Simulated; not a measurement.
# In (R-3m): further runs

One crystal, In, is run at these levels: LDA; tasks: single point, equation of state.

Everything below comes from runs of the program. Logs are shortened: lines on timing, memory, paths and dates and some standing lists are left out, and cuts for length are marked.

## (1) The crystal as given

The structure is trigonal, space group R-3m (No. 166). Conventional cell: a = 3.339 Å, b = 3.339 Å, c = 24.622 Å, α = 90.00°, β = 90.00°, γ = 120.00°. Around In (site symmetry 3m) lie 12 In at 3.34 to 3.35 Å. In (site symmetry -3m) has 12 In at 3.34 to 3.35 Å as nearest neighbours.

This isn't the form of In at room conditions, which is tetragonal.

## (2) Single point, LDA, 24.83 Å³/atom (volume scaled by 0.94)

The input, input.yaml:

```yaml
crystal:
  lattice:
    - [1.6355530321, 0.9442869834, 8.0399169875]
    - [-1.6355530321, 0.9442869834, 8.0399169875]
    - [0.0, -1.8885739667, 8.0399169875]
  atoms:
    - { symbol: In, position: [0.22198776, 0.22198776, 0.22198776] }
    - { symbol: In, position: [0.77801224, 0.77801224, 0.77801224] }
    - { symbol: In, position: [0.0, 0.0, 0.0] }
hamiltonian:
  xc: lda
  pseudopotentials: { kind: paw }
kpoints:
  mp_grid: { grid: [9, 9, 9] }
scf:
  occupations: { method: fermi_dirac, width: 0.05 }
output:
  forces: true
  stress: true
  eigenvalues: true
```

Potentials or basis: built-in PAW.

The run is started by

```console
> dft run input.yaml --threads 2 --pin off --max-ram 5632MiB --backend cpu --events-out ev --progress --plain --runs-dir out
```

Standard output:

```text
Warning: RAYON_NUM_THREADS=2 ignored (pool sized by the plan → 2); use --threads N
basis.fft_grid_basis auto: the FFT boxes are laid along the combinations [[1, 0, -1], [0, 1, -1], [0, 0, 1]] of the cell's own vectors, 3.271, 3.271 and 8.259 Å long. The dense box has 24×24×60 points. Along the cell's own vectors, as sized, it would have 60×60×60, 6.25 times as many. Of the 12 symmetry operations that the crystal satisfies within crystal.symmetry.tolerance (time reversal apart; of a slab, those that keep its plane) the dense box along the cell's own vectors carries 12, and the one as laid loses 8 of those. basis.fft_grid_basis: typed keeps the cell's own vectors: state it where this run's energies or levels are differenced outside the engine with another run's, or held beside a run that keeps those vectors.
Engine: dft, x86_64-unknown-linux-gnu
Pseudopotentials: kind: paw
Pseudopotential: In, paw, valence charge 13, recommended cutoff 420 eV (normal), In.paw
Functional definition: SPW92
  exchange = slater_x
  correlation = pw_c
Crystal: 3 atoms, lattice volume = 74.503 Å³
Basis set: ecut = 420 eV, 1485 PW (Γ), FFT grids on a1−a3, a2−a3, a3
Bands: 24, of which v1, the nominal top of the filled ones, is band 20 counted from 1 (19 counted from 0)
Symmetry: 12 space group operations
Space group: R-3m (ITA 166), of the structure as read, at distance tolerance 4.2e-5 Å
k-points: 85 of 729
Non-local potential: In, projectors of the file, l = 0: 2, l = 1: 2, l = 2: 2, l = 3: 2
PAW form: soft (Blöchl's): semilocal exchange-correlation on the pseudo side does not see the compensation charge
PAW frozen core: In, regenerated for the run's functional, and the local potential with it (the file was generated under x = pbe(κ = 0.804, μ = 0.2195149727645171), c = pbe(β = 0.06672455060314922))
PAW one-centre angular grid: In, 590 points (default); XC on 64 Gauss nodes
Initial density: superposition of atomic densities (neutral atoms: chi_scale 0, normalization atom), corrected by the library's trained network
Initial wavefunctions: pseudopotential atomic-orbital guess
Functional: x = slater, c = lda
SCF iter   1: F=—  HF=-16371.463393 eV  |F-HF|=—  |Δ(HF+E_count)|=         —  Δρ=7.71e-3  dr2=2.63e-2  ethr=1.77e-3  ⟨swp⟩=6.0  Hψ=9505  notcnv=0
preconditioner: auto → Kerker (q_TF=auto, 2.449 Å⁻¹)  [metal: Δε(μ)=0.051 eV  Ē_g=15.232 eV  σ=0.050 eV  W_gap=0.24  n_scr=18 (ndim 8)  ℏωp=26.9 eV  f_vac=0.000  D(μ)=1.77/eV (n_scr^D=4)]
SCF iter   2: F=—  HF=-16371.451549 eV  |F-HF|=—  |Δ(HF+E_count)|=   1.18e-2  Δρ=3.29e-3  dr2=5.12e-3  ethr=6.73e-5  ⟨swp⟩=3.0  Hψ=4548  notcnv=0  defer=24
SCF iter   3: F=—  HF=-16371.449865 eV  |F-HF|=—  |Δ(HF+E_count)|=   1.68e-3  Δρ=4.36e-4  dr2=2.47e-4  ethr=1.31e-5  ⟨swp⟩=2.0  Hψ=3286  notcnv=0  defer=24
SCF iter   4: F=—  HF=-16371.449828 eV  |F-HF|=—  |Δ(HF+E_count)|=   3.65e-5  Δρ=1.81e-4  dr2=2.70e-5  ethr=6.34e-7  ⟨swp⟩=3.0  Hψ=3690  notcnv=0  defer=24
SCF iter   5: F=—  HF=-16371.449823 eV  |F-HF|=—  |Δ(HF+E_count)|=   5.03e-6  Δρ=8.89e-5  dr2=4.40e-6  ethr=6.92e-8  ⟨swp⟩=2.0  Hψ=3638  notcnv=0  defer=24
SCF iter   6: F=-16371.449821 eV  HF=-16371.449821 eV  |F-HF|=2.03e-8  |Δ(HF+E_count)|=   1.94e-6  Δρ=6.91e-6  dr2=4.02e-8  ethr=2.56e-10  ⟨swp⟩=6.0  Hψ=10255  notcnv=0
SCF 1 converged in 6 iterations: F = -16371.449821 eV  dr2 = 4.02e-8
SCF converged after 6 iterations
Free energy (F): -16371.449821 eV
Harris-Foulkes:  -16371.449821 eV  (|F-HF|=2.03e-8)
Internal energy: -16371.435515 eV  (E = F + TS)
E sigma→0 (E₀):  -16371.442668 eV
Entropy (-TS):   -0.014306 eV (-4.769 meV/atom)
Fermi energy:    10.631487 eV
--- Per-component energies (eV) ---
  E_band       = -54.852732
  E_kinetic    = 728.024437
  E_local      = -3138.443185  (includes V_loc(G=0)·N_el)
  E_nonlocal   = 1107.579948
  E_hartree    = 1225.620531
  E_xc         = -643.458976
  E_vxc        = -306.382450  (∫ρ·V_xc dr)
  E_paw        = -12038.042742  (= ΣΔE_a)
  E_vpaw       = -896.865829  (= ΣTr[D̂ρ^β])
  E_aug_tail   = 0.000076  (compensation charges beyond the density's cutoff)
  E_ewald      = -3613.569214
  E_core_change = 0.853609  (= ΣΔE_core)
  E_smearing   = -0.014306  (= −TS)
  E_closure    = 0.000000  (closes the sum)
  Σ components = -16371.449821   (vs F -16371.449821, Δ=0.00e0)
--- Forces (eV/Å), atoms counted from 1 ---
  atom   1  In     0.00000000    -0.00000000    -0.01286437
  atom   2  In    -0.00000000     0.00000000     0.01286437
  atom   3  In     0.00000000    -0.00000000     0.00000000
  max |Σ_I F_I| component: 3.47e-18 eV/Å
--- Stress (GPa, compression-positive) ---
        0.017019      -0.000000       0.000000
       -0.000000       0.017019      -0.000000
        0.000000      -0.000000      -0.643534
  P = ⅓ Tr σ = -0.2032 GPa (-2.032 kbar)
--- Band table (eV; the first three rows and the last of 85) ---
  k-point 0: bands = ["-4.0188", "-4.0135", "-3.9579", "-3.9508", "-3.9508", "-3.9240", "-3.9240", "-3.9097", "-3.9097", "-3.7952", "-3.7952", "-3.6395", "-3.6395", "-3.6302", "-3.6302", "0.6918", "3.2725", "3.2942", "11.1519", "11.1740", "19.7542", "19.7542", "19.8270", "19.8270"]
  k-point 1: bands = ["-4.0146", "-4.0061", "-3.9605", "-3.9489", "-3.9165", "-3.9095", "-3.9015", "-3.8853", "-3.8766", "-3.8110", "-3.8034", "-3.6753", "-3.6473", "-3.6381", "-3.6287", "0.9466", "3.3481", "3.7362", "11.0283", "11.7702", "17.0296", "17.8706", "18.5252", "19.0283"]
  k-point 2: bands = ["-4.0646", "-4.0361", "-3.9583", "-3.9261", "-3.9009", "-3.8945", "-3.8845", "-3.8011", "-3.7951", "-3.7835", "-3.7609", "-3.7080", "-3.6806", "-3.6343", "-3.6243", "1.7226", "3.9317", "4.7001", "11.3578", "12.7458", "13.5103", "14.7226", "17.0443", "17.0872"]
  k-point 84: bands = ["-4.0296", "-3.9849", "-3.9677", "-3.9497", "-3.9157", "-3.9157", "-3.9083", "-3.8897", "-3.8772", "-3.7677", "-3.7649", "-3.7294", "-3.7150", "-3.6220", "-3.5833", "1.5358", "1.6322", "6.3584", "7.3644", "16.6534", "16.8162", "17.0924", "18.1844", "18.5537"]
```

Run time: 8 s. Hardware: 2 threads of AMD EPYC, shared host; peak memory 0.46 GiB.

What came out:

```
Free energy            : -16371.4498 eV
Pressure               : -0.2 GPa
Largest force          : 0.013 eV/Å
Band gap on the k mesh : none (metal or under the smearing width)
```

Caveat: the PAW data sets come from PBE, with cores solved anew for the run's functional, which leaves a small shift of forces and pressure.

## (3) Single point, LDA, 25.36 Å³/atom (volume scaled by 0.96)

Changes to input.yaml since step 2:

```diff
@@ -2,5 +2,5 @@
   lattice:
-    - [1.6355530321, 0.9442869834, 8.0399169875]
-    - [-1.6355530321, 0.9442869834, 8.0399169875]
-    - [0.0, -1.8885739667, 8.0399169875]
+    - [1.6470713907, 0.9509371108, 8.0965379867]
+    - [-1.6470713907, 0.9509371108, 8.0965379867]
+    - [0.0, -1.9018742216, 8.0965379867]
   atoms:
```

Potentials or basis: built-in PAW.

The run is started by

```console
> dft run input.yaml --threads 2 --pin off --max-ram 5632MiB --backend cpu --events-out ev --progress --plain --runs-dir out
```

Run time: 9 s. Hardware: 2 threads of AMD EPYC, shared host; peak memory 0.45 GiB.

The run converged. Its results:

```yaml
Free_energy: -16371.4431 eV
Pressure: -1.1 GPa
Largest_force: 0.020 eV/Å
Band_gap_on_the_k_mesh: none (metal or under the smearing width)
```

Caveat: the PAW data sets come from PBE, with cores solved anew for the run's functional, which leaves a small shift of forces and pressure.

## (4) Single point, LDA, 25.89 Å³/atom (volume scaled by 0.98)

Changes to input.yaml since step 3:

```diff
@@ -2,5 +2,5 @@
   lattice:
-    - [1.6470713907, 0.9509371108, 8.0965379867]
-    - [-1.6470713907, 0.9509371108, 8.0965379867]
-    - [0.0, -1.9018742216, 8.0965379867]
+    - [1.6584308627, 0.957495505, 8.1523779443]
+    - [-1.6584308627, 0.957495505, 8.1523779443]
+    - [0.0, -1.91499101, 8.1523779443]
   atoms:
```

The run is started by

```console
> dft run input.yaml --threads 2 --pin off --max-ram 5632MiB --backend cpu --events-out ev --progress --plain --runs-dir out
```

It took 8.7 s on 2 threads of AMD EPYC, shared host; peak memory 0.47 GiB.

Results (log left out):

* Free energy: -16371.4275 eV
* Pressure: -2.0 GPa
* Largest force: 0.027 eV/Å
* Band gap on the k mesh: none (metal or under the smearing width)

Caveat: the PAW data sets come from PBE, with cores solved anew for the run's functional, which leaves a small shift of forces and pressure.

## (5) Single point, LDA, 26.42 Å³/atom

Changes to input.yaml since step 4:

```diff
@@ -2,5 +2,5 @@
   lattice:
-    - [1.6584308627, 0.957495505, 8.1523779443]
-    - [-1.6584308627, 0.957495505, 8.1523779443]
-    - [0.0, -1.91499101, 8.1523779443]
+    - [1.6696368166, 0.9639652655, 8.20746325]
+    - [-1.6696368166, 0.9639652655, 8.20746325]
+    - [0.0, -1.927930531, 8.20746325]
   atoms:
```

The run is started by

```console
> dft run input.yaml --threads 2 --pin off --max-ram 5632MiB --backend cpu --events-out ev --progress --plain --runs-dir out
```

Run time: 8.8 s. Hardware: 2 threads of AMD EPYC, shared host; peak memory 0.47 GiB.

The run converged. Its results:

- Free energy: -16371.4043 eV
- Pressure: -2.7 GPa
- Largest force: 0.033 eV/Å
- Band gap on the k mesh: none (metal or under the smearing width)

Caveat: the PAW data sets come from PBE, with cores solved anew for the run's functional, which leaves a small shift of forces and pressure.

## (6) Single point, LDA, 26.95 Å³/atom (volume scaled by 1.02)

Changes to input.yaml since step 5:

```diff
@@ -2,5 +2,5 @@
   lattice:
-    - [1.6696368166, 0.9639652655, 8.20746325]
-    - [-1.6696368166, 0.9639652655, 8.20746325]
-    - [0.0, -1.927930531, 8.20746325]
+    - [1.6806943363, 0.9703493275, 8.2618188953]
+    - [-1.6806943363, 0.9703493275, 8.2618188953]
+    - [0.0, -1.940698655, 8.2618188953]
   atoms:
```

Potentials or basis: built-in PAW.

The run is started by

```console
> dft run input.yaml --threads 2 --pin off --max-ram 5632MiB --backend cpu --events-out ev --progress --plain --runs-dir out
```

Wall time 9.9 s (2 threads of AMD EPYC, shared host); peak memory 0.47 GiB.

Results (log left out):

```yaml
Free_energy: -16371.3744 eV
Pressure: -3.3 GPa
Largest_force: 0.039 eV/Å
Band_gap_on_the_k_mesh: none (metal or under the smearing width)
```

Caveat: the PAW data sets come from PBE, with cores solved anew for the run's functional, which leaves a small shift of forces and pressure.

## (7) Single point, LDA, 27.48 Å³/atom (volume scaled by 1.04)

Changes to input.yaml since step 6:

```diff
@@ -2,5 +2,5 @@
   lattice:
-    - [1.6806943363, 0.9703493275, 8.2618188953]
-    - [-1.6806943363, 0.9703493275, 8.2618188953]
-    - [0.0, -1.940698655, 8.2618188953]
+    - [1.6916082417, 0.9766504737, 8.3154685732]
+    - [-1.6916082417, 0.9766504737, 8.3154685732]
+    - [0.0, -1.9533009474, 8.3154685732]
   atoms:
@@ -20 +20,5 @@
   eigenvalues: true
+  write_density: true
+  write_potential: true
+  elf: true
+  volumetric_format: npy
```

The run is started by

```console
> dft run input.yaml --threads 2 --pin off --max-ram 5632MiB --backend cpu --events-out ev --progress --plain --runs-dir out
```

Wall time 14 s (2 threads of AMD EPYC, shared host); peak memory 0.48 GiB.

Results (log left out):

```
Free energy            : -16371.3386 eV
Pressure               : -3.9 GPa
Largest force          : 0.044 eV/Å
Band gap on the k mesh : none (metal or under the smearing width)
```

Caveat: the PAW data sets come from PBE, with cores solved anew for the run's functional, which leaves a small shift of forces and pressure.

## (8) Single point, LDA, 28.00 Å³/atom (volume scaled by 1.06)

Changes to input.yaml since step 7:

```diff
@@ -2,5 +2,5 @@
   lattice:
-    - [1.6916082417, 0.9766504737, 8.3154685732]
-    - [-1.6916082417, 0.9766504737, 8.3154685732]
-    - [0.0, -1.9533009474, 8.3154685732]
+    - [1.702383107, 0.9828713451, 8.3684347693]
+    - [-1.702383107, 0.9828713451, 8.3684347693]
+    - [0.0, -1.9657426901, 8.3684347693]
   atoms:
@@ -20,5 +20 @@
   eigenvalues: true
-  write_density: true
-  write_potential: true
-  elf: true
-  volumetric_format: npy
```

The run is started by

```console
> dft run input.yaml --threads 2 --pin off --max-ram 5632MiB --backend cpu --events-out ev --progress --plain --runs-dir out
```

Run time: 11 s. Hardware: 2 threads of AMD EPYC, shared host; peak memory 0.47 GiB.

Results (log left out):

| Item | Value |
| --- | --- |
| Free energy | -16371.2975 eV |
| Pressure | -4.4 GPa |
| Largest force | 0.048 eV/Å |
| Band gap on the k mesh | none (metal or under the smearing width) |

Caveat: the PAW data sets come from PBE, with cores solved anew for the run's functional, which leaves a small shift of forces and pressure.

## (9) Equation of state, LDA

Potentials or basis: built-in PAW.

This step only gathers the single runs of the series.

What came out:

```yaml
Equilibrium_volume: "24.73 Å³/atom (rough: see the caveat)"
Bulk_modulus_at_fixed_shape_and_positions: 48 GPa (rough)
```

Energy against volume, from the lowest point:
| volume (Å³/atom) | energy (meV/atom) |
| --- | --- |
| 24.834 | 0.00 |
| 25.363 | 2.26 |
| 25.891 | 7.43 |
| 26.419 | 15.16 |
| 26.948 | 25.14 |
| 27.476 | 37.09 |
| 28.005 | 50.77 |

Caveat: the minimum lies near or beyond the end of the volumes run; the cell was scaled at fixed shape and fractional positions, which overstates the stiffness of a crystal with free parameters, most of all of layers and chains.
